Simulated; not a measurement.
Si under changes of volume

One of the cells (20.165 Å³/atom); the others are scaled copies at fixed shape and fractional positions:

```xyz
2
Lattice="0.0000 2.7219 2.7219 2.7219 0.0000 2.7219 2.7219 2.7219 0.0000" Properties=species:S:1:pos:R:3 pbc="T T T"
Si    2.7219    2.7219    2.7219
Si    4.0828    4.0828    4.0828
```

```yaml
Program: an electronic-structure code
Functional: PBE0
Potentials_or_basis: built-in PAW
Cutoff: "420 eV (not typed: the program's choice for these potentials)"
k_mesh: 6 × 6 × 6
Occupations: fermi-dirac, width 0.05 eV
Spin: no spin polarisation
```

```csv
volume (Å³/atom),energy over the lowest point (meV/atom),pressure (GPa),gap on the mesh (eV)
18.955,22.23,6.6,1.82
19.358,?,?,?
19.761,1.71,1.7,1.91
20.165,0.00,-0.3,1.95
20.568,3.21,-2.2,1.98
20.971,10.90,-3.9,2.00
21.375,22.61,-5.4,2.03
```

What does the run at 19.358 Å³/atom give?

Energy over the lowest point 8.94 meV/atom; pressure 4.0 GPa; gap on the mesh 1.87 eV.

Worked out: A Birch-Murnaghan fit of order 3 (a polynomial in V^(-2/3)) to the other rows has its minimum at 20.10 Å³/atom with B0 = V·E''(V) = 100 GPa and B' = 4.2. It gives 8.92 meV/atom at 19.358 Å³/atom, against the run's 8.94, and -dE/dV = 4.0 GPa, against 4.0. A parabola through the other rows of the gap, of slope 2.17 eV per unit of ln V there, gives 1.87 eV, against the run's 1.87.

Energies are extrapolated to zero smearing.

Caveats: the PAW data sets come from PBE, with cores solved anew for the run's functional, which leaves a small shift of forces and pressure; the thresholds are loose for stress.

A mesh can miss the band edges.

Time and hardware: 7 timed runs behind this (PBE0 single point; inputs of 2 atoms) took 25 to 32 s of wall time each (median 28 s), on one NVIDIA H100 GPU, with 2 threads of AMD EPYC 7R13 (Zen 3). The hosts were shared, and the program was a development build.
